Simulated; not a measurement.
The system is TlBr.

```
Tl Br
1.0
     0.00000    3.34204    3.34204
     3.34204    0.00000    3.34204
     3.34204    3.34204    0.00000
Tl Br
1 1
Cartesian
  0.0000 0.0000 0.0000
  3.3420 3.3420 3.3420
```

The cell comes from a database or a generator and needn't be the stable form of this composition.

* Program: an electronic-structure code
* Task: relaxation of cell and atoms
* Functional: PBEsol
* Potentials or basis: built-in PAW polarizable
* Cutoff: 420 eV
* Density cutoff: 1680 eV
* k mesh: 7 × 7 × 7
* Occupations: fixed
* Spin: no spin polarisation

At the start: pressure -1.0 GPa; volume 37.33 Å³/atom.

**Question.** How do energy, volume and symmetry change on relaxing?

**Answer.** Over 4 steps the energy falls by 7.0 meV/atom and the volume is 35.28 Å³/atom (-5.5 %); space group Fm-3m (No. 225, to 0.05 Å).

Step by step:
| step | energy change (eV) | largest force (eV/Å) | pressure (GPa) | volume (Å³) |
| --- | --- | --- | --- | --- |
| 1 | 0.0000 | 0.0000 | -1.03 | 74.66 |
| 2 | -0.0082 | 0.0000 | -0.69 | 73.14 |
| 3 | -0.0139 | 0.0000 | 0.08 | 70.28 |
| 4 | -0.0139 | 0.0000 | -0.01 | 70.57 |

Final structure:
```xyz
2
Lattice="0.0000 3.2798 3.2798 3.2798 0.0000 3.2798 3.2798 3.2798 0.0000" Properties=species:S:1:pos:R:3 pbc="T T T"
Tl    0.0000    0.0000    0.0000
Br    3.2798    3.2798    3.2798
```

Cost: the PBEsol cell relaxation behind this (2 atoms in its input) needed 3.5 s (wall time) on 2 threads of Arm Neoverse V2. The host was shared with other jobs. The program was a development build.
